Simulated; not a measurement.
A sound run on EuMg (Pm-3m), U = 4 eV on Eu f (DFT, PBE+U, PAW with the program's default frozen-core files, scalar-relativistic):

```yaml
crystal:
  lattice:
    - [4.04133276, 0.0, 0.0]
    - [0.0, 4.04133276, 0.0]
    - [0.0, 0.0, 4.04133276]
  atoms:
    - { symbol: Eu, position: [0.5, 0.5, 0.5], spin: 7.0 }
    - { symbol: Mg, position: [0.0, 0.0, 0.0] }
magnetization:
  spin_polarized: true
kpoints:
  mp_grid: { grid: [8, 8, 8] }
scf:
  occupations: { method: fermi_dirac, width: 0.05 }
hamiltonian:
  xc: pbe
  pseudopotentials: { kind: paw }
  hubbard: { sites: [{ species: Eu, l: f, u_eff: 4 }] }
output:
  forces: true
  stress: true
  eigenvalues: true
  hubbard: { sites: [{ species: Eu, l: f }] }
  populations: true
  dos: { projected: true, de: 0.1, e_range: [-10, 8] }
```

It converged in 12 iterations. Site moments (μB): Eu1 7.00, Mg2 0.05. Cell moment 7.31 μB. Pressure 0.47 GPa.

The input is then changed, output keys apart:

```diff
-  occupations: { method: fermi_dirac, width: 0.05 }
+  occupations: { method: cold, width: 0.15 }
-  xc: pbe
+  xc: revpbe
+basis:
+  ecutwfc: "500 eV"
```

Question: How does the run end?

Answer: The calculation finished and met its thresholds. Free energy -10700.0843 eV against -10690.3225 eV (not comparable, since the functional, the files or the filling changed), cell moment 7.30 μB, pressure 1.40 GPa.
```
Eu: projections on atomic orbitals take those of the free atom [Kr 4d10] 4f7 5s2 5p6 5d0 6s2, of charge +0.00 (hamiltonian.pseudopotentials.projection_atoms); the dataset's partial waves leave at most 1.0e-3 of an orbital's norm unspanned inside its sphere
Mg: projections on atomic orbitals take those of the free atom [He] 2s2 2p6 3s2, of charge +0.00 (hamiltonian.pseudopotentials.projection_atoms); the dataset's partial waves leave at most 2.0e-8 of an orbital's norm unspanned inside its sphere
Engine: dft
Pseudopotentials: kind: paw
Pseudopotential: Eu, paw, valence charge 17, recommended cutoff 420 eV (normal), Eu.paw
Pseudopotential: Mg, paw, valence charge 10, recommended cutoff 420 eV (normal), Mg.paw
Functional definition: revPBE
  parameter kappa = 1.245
  parameter beta = 0.06672455060314922
  exchange = pbe_x(kappa = kappa, mu = beta*pi^2/3)
  correlation = pbe_c(beta = beta)
Crystal: 2 atoms, lattice volume = 66.005 Å³
Basis set: ecut = 500 eV, 1743 PW (Γ), exchange–correlation on 60×60×60 points (8 copies of the dense FFT grid, shifted against one another)
Bands: 24, of which v1, the nominal top of the filled ones, is band 14 counted from 1 (13 counted from 0)
Symmetry: 48 space group operations
Space group: Pm-3m (ITA 221), of the structure as read, at distance tolerance 4.0e-5 Å
Magnetic group: BNS 221.92 (UNI 1594), of the structure as read, at distance tolerance 4.0e-5 Å
k-points: 35 of 512
Non-local potential: Eu, projectors of the file, l = 0: 3, l = 1: 2, l = 2: 2, l = 3: 3
Non-local potential: Mg, projectors of the file, l = 0: 3, l = 1: 2, l = 2: 1
[...]
--- Forces (eV/Å), atoms counted from 1 ---
  atom   1  Eu     0.00000000    -0.00000000     0.00000000
  atom   2  Mg     0.00000000    -0.00000000     0.00000000
  max |Σ_I F_I| component: 4.84e-29 eV/Å
--- Stress (GPa, compression-positive) ---
        1.396023       0.000000       0.000000
        0.000000       1.396023       0.000000
       -0.000000       0.000000       1.396023
  P = ⅓ Tr σ = 1.3960 GPa (13.960 kbar)
--- Band table (eV; the first three rows and the last of 70) ---
  k-point 0 ↑: bands = ["-68.3378", "-34.9550", "-34.9550", "-34.9550", "-33.3326", "-12.0918", "-12.0918", "-12.0918", "2.4534", "6.0335", "6.0335", "6.0335", "6.0547", "6.0547", "6.0547", "6.1013", "7.8316", "7.8316", "11.7102", "11.7102", "11.7102", "11.8561", "11.8561", "11.8561"]
  k-point 1 ↑: bands = ["-68.3378", "-34.9551", "-34.9550", "-34.9550", "-33.3316", "-12.1195", "-12.0894", "-12.0894", "2.6348", "6.0179", "6.0402", "6.0410", "6.0410", "6.0612", "6.0612", "6.0976", "7.7425", "7.9313", "10.8632", "10.8632", "11.4589", "11.7558", "12.7621", "12.7621"]
  k-point 2 ↑: bands = ["-68.3379", "-34.9555", "-34.9549", "-34.9549", "-33.3291", "-12.1856", "-12.0835", "-12.0835", "3.1559", "5.9785", "6.0082", "6.0495", "6.0495", "6.0875", "6.0875", "6.0888", "7.2100", "8.1932", "10.1074", "10.1074", "11.3945", "11.8703", "13.7251", "13.7251"]
  k-point 34 ↓: bands = ["-68.3352", "-34.9539", "-34.9539", "-34.9539", "-30.1151", "-9.8753", "-9.8753", "-9.8753", "7.0662", "7.0662", "7.0662", "8.6264", "11.7426", "11.7426", "11.7426", "14.6246", "14.6246", "14.8204", "14.8204", "14.8204", "14.8645", "14.8645", "14.8645", "15.0204"]
Occupation matrices written to <dir>
--- Löwdin populations: 2 sites ---
  site symbol       q [e]    m [muB]
     0     Eu     17.7895     7.2796
     1     Mg      8.9663    -0.0140
  spilling = 0.009044 (of n_electrons = 27.000000)
```

Cost: of two timed runs behind this (inputs of 2 atoms), the shorter took 8.5 s of wall time and the longer 10 s, on one thread of Intel Xeon 6975P-C (Granite Rapids). Launch command: `dft run input.yaml --threads 1 --pin off --max-ram 3072MiB --backend cpu --events-out ev --progress --plain --runs-dir out`. The hosts were shared, so the times are rough. The program was a development build.
